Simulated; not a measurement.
**One relaxed cell of Li₆TeO₆ at several levels**

A database entry relaxed whole under r2SCAN at zero pressure (R-3, No. 148):

```
Li Te O
1.0
     3.94337    2.27670    2.31933
    -3.94337    2.27670    2.31933
     0.00000   -4.55341    2.31933
Li Te O
6 1 6
Cartesian
  1.1658 1.6508 2.2754
  -2.0125 0.1842 2.2754
  0.8467 -1.8350 2.2754
  -1.1658 -1.6508 4.6826
  2.0125 -0.1842 4.6826
  -0.8467 1.8350 4.6826
  0.0000 0.0000 0.0000
  2.8023 1.1796 3.4258
  -2.4227 1.8371 3.4258
  -0.3796 -3.0167 3.4258
  -2.8023 -1.1796 3.5321
  2.4227 -1.8371 3.5321
  0.3796 3.0167 3.5321
```

Its volume is 9.61 Å³ an atom, -0.9 % against the entry's 9.70, a cell as deposited in COD (1989).

Single points on this cell with plane-wave PAW DFT (r2SCAN 500 eV, hybrids 420 eV; fermi-dirac occupations of width 0.020 eV; no moments): r2SCAN on a 4×4×4 Γ-centred mesh; r2SCAN with spin-orbit coupling on a 2×2×2 Γ-centred mesh; HSE06 on a 2×2×2 Γ-centred mesh; PBE0 on a 2×2×2 Γ-centred mesh.

Question: How do gap, pressure and charges move from level to level?

Answer: The runs give:

```tsv
level	gap (eV), or kind	pressure (GPa)	Bader charge of Li (e)	Bader charge of Te (e)	Bader charge of O (e)
r2SCAN	3.92	0.0	+0.89	+3.41	-1.46
r2SCAN with spin-orbit coupling	3.92	0.0	+0.89	+3.41	-1.46
HSE06	5.08	-1.1	+0.89	+3.42	-1.46
PBE0	5.84	-1.1	+0.89	+3.42	-1.46
```

Under r2SCAN the gap is 3.92 eV, over mesh and band path. HSE06 moves it by +1.16 eV and PBE0 by +1.92 eV; PBE0 keeps its exact exchange at long range, which widens the gap over HSE06's by 0.76 eV on their common mesh. Spin-orbit coupling moves the r2SCAN gap by +0.00 eV.

Caveats: the relaxation kept the start's symmetry; HSE06 is read on its mesh and at the zone's corners, PBE0 on its mesh alone; hybrid pressures are good to a few tenths of a GPa; pressure is positive in compression.

Cost: 5 timed runs behind this (inputs of 13 atoms) took 38 s to 2.1 min of wall time each (median 65 s), on 4 threads of Intel Xeon Platinum 8259CL (Skylake/Cascade Lake). Launch command: `dft run input.yaml --threads 4 --pin off --max-ram 10240MiB --backend cpu --events-out ev --progress --plain --runs-dir out`. The hosts were shared, and the program was a development build.
